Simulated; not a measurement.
**Energy landscape near a ZnPt3 structure**

Theory: DFT PBE, scalar-relativistic, plane waves, PAW.

Plane waves to 420 eV, a k mesh through Γ of 12×12×12 on the computed 4-atom cell and Gaussian smearing (0.10 eV); no spin polarisation.

Reference cell:

```
Zn Pt
1.0
     3.89300    0.00000    0.00000
     0.00000    3.89300    0.00000
     0.00000    0.00000    3.89300
Zn Pt
1 3
Cartesian
  0.0000 0.0000 0.0000
  0.0000 1.9465 1.9465
  1.9465 0.0000 1.9465
  1.9465 1.9465 0.0000
```

Each variant moves atoms of this cell by the vectors given, if any (Å), and then applies a symmetric strain (tensor components, Cartesian axes). The reference cell isn't relaxed at this level. Energies are per atom at zero smearing, counted from the lowest variant. Pressure is positive in compression.

1. strain (xx yy zz yz xz xy, %) 3.08 3.08 3.08 0.00 0.00 0.00
2. strain (xx yy zz yz xz xy, %) -1.15 -1.15 -1.15 0.00 0.00 0.00
3. strain (xx yy zz yz xz xy, %) -2.73 -2.73 -2.73 0.00 0.00 0.00

(1) Order the variants by energy, lowest first.

(2) Order them by pressure, highest first.

Spin–orbit coupling is left out, which can shift energies with elements as heavy as these.

Results:

(1) 1 (0.0 meV/atom), 2 (3.0 meV/atom), 3 (99.7 meV/atom).

(2) 3 (31.38 GPa), 2 (15.52 GPa), 1 (-11.33 GPa).

Cost: of two timed runs behind this (PBE single point; inputs of 4 atoms), the shorter took 5.3 s of wall time and the longer 5.5 s, on one thread (processor not recorded). Launch command: `dft run input.yaml --threads 1 --pin off --max-ram 1331MiB --backend cpu --events-out ev --progress --plain --runs-dir out`. The program was a development build.
